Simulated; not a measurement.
The system is LuNi2Ge2.

```
Lu Ge Ni
1.0
    -1.99293    1.99293    4.83549
     1.99293   -1.99293    4.83549
     1.99293    1.99293   -4.83549
Lu Ge Ni
1 2 2
Direct
  0.00000 0.00000 0.00000
  0.37291 0.37291 0.00000
  0.62709 0.62709 0.00000
  0.75000 0.25000 0.50000
  0.25000 0.75000 0.50000
```

The cell comes from a database or a generator and needn't be the stable form of this composition.

| Quantity | Value |
| --- | --- |
| Program | unnamed code |
| Task | single point |
| Functional | PBE |
| Potentials or basis | built-in PAW |
| Cutoff | 420 eV (not typed: the program's choice for these potentials) |
| k mesh | 9 × 9 × 9 |
| Occupations | fermi-dirac, width 0.05 eV |
| Spin | collinear spin, ferromagnetic start |
| Starting moments | [0.0, 0.0, 0.0, 1.0, 1.0] μB |

On this cell: pressure 4.4 GPa; largest force 0.164 eV/Å; net moment 0.00 μB per cell; band gap on the k mesh none (metal or under the smearing width).

The same run follows on a disturbed copy (atoms moved at random, drawn with an rms of 0.05 Å):

```
Lu Ge Ni
1.0
    -1.99293    1.99293    4.83549
     1.99293   -1.99293    4.83549
     1.99293    1.99293   -4.83549
Lu Ge Ni
1 2 2
Direct
  0.99850 0.99441 0.99596
  0.37083 0.36677 0.99145
  0.62456 0.61888 0.98657
  0.74806 0.26064 0.50236
  0.25378 0.74998 0.50895
```

What changes?

The energy (extrapolated to zero smearing) moves by +8.4 meV/atom; pressure 4.8 GPa; largest force 0.823 eV/Å; net moment 0.00 μB per cell; band gap on the k mesh none (metal or under the smearing width).

Forces on the atoms (eV/Å):
```
Lu  -0.036 -0.051  0.090
Ge   0.278 -0.092  0.232
Ge   0.585  0.422 -0.397
Ni  -0.562  0.130 -0.131
Ni  -0.264 -0.408  0.206
```

Stress tensor (GPa, compression positive):
```
 4.16 -0.05 -0.58
-0.05  5.84 -1.09
-0.58 -1.09  4.49
```

Caveats: spin-orbit coupling is left out, which moves the levels of the heavy elements; the starting moments weren't kept.

Run times: of two timed runs behind this (PBE single point; inputs of 5 atoms), the shorter took 31 s of wall time and the longer 3.5 min, on 2 threads of Intel Xeon Platinum 8581C (Emerald Rapids). Launch command: `dft run input.yaml --threads 2 --pin off --max-ram 5120MiB --backend cpu --events-out ev --progress --plain --runs-dir out`. The hosts were shared, and the program was a development build.
